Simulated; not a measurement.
# CsYbS2 under changes of volume

One of the cells (30.788 Å³/atom); the others are scaled copies at fixed shape and fractional positions:

```
Yb Cs S
1.0
     2.13489    1.23258    7.80007
    -2.13489    1.23258    7.80007
     0.00000   -2.46516    7.80007
Yb Cs S
1 1 2
Cartesian
  0.0000 0.0000 11.7001
  0.0000 0.0000 0.0000
  0.0000 0.0000 5.2990
  0.0000 0.0000 18.1012
```

The cell comes from a database or a generator and needn't be the stable form of this composition.

| Property | Result |
| --- | --- |
| Program | unnamed code |
| Functional | PBE |
| Potentials or basis | built-in PAW |
| Cutoff | 420 eV (not typed: the program's choice for these potentials) |
| k mesh | 7 × 7 × 7 |
| Occupations | fermi-dirac, width 0.05 eV |
| Spin | collinear spin, ferromagnetic start |
| Starting moments | [1.0, 0.0, 0.0, 0.0] μB |

```csv
volume (Å³/atom),energy over the lowest point (meV/atom),pressure (GPa),largest force (eV/Å)
28.941,0.00,0.5,0.056
29.556,0.01,-0.4,0.113
30.172,3.15,-1.2,0.166
30.788,9.08,-1.9,0.215
31.404,17.49,-2.5,0.261
32.019,28.11,-3.0,0.302
32.635,?,?,?
```

**Question.** What does the run at 32.635 Å³/atom give?

**Answer.** Energy over the lowest point 40.70 meV/atom; pressure -3.5 GPa; largest force 0.341 eV/Å.

Worked out: A Birch-Murnaghan fit of order 3 (a polynomial in V^(-2/3)) to the other rows has its minimum at 29.24 Å³/atom with B0 = V·E''(V) = 41 GPa and B' = 4.5 at fixed shape and positions, which overstates the stiffness. It gives 40.72 meV/atom at 32.635 Å³/atom, against the run's 40.70, and -dE/dV = -3.5 GPa, against -3.5.

Energies are extrapolated to zero smearing.

Caveats: without U or exact exchange the f levels are misplaced, which can close gaps and shift moments and volumes.

Run times: 7 timed runs behind this (PBE single point; inputs of 4 atoms) needed 15 to 25 s of wall time each (median 20 s), on 2 threads of Arm Neoverse V2. Launch command: `dft run input.yaml --threads 2 --pin off --max-ram 5120MiB --backend cpu --events-out ev --progress --plain --runs-dir out`. The hosts were shared with other jobs. The program was a development build.
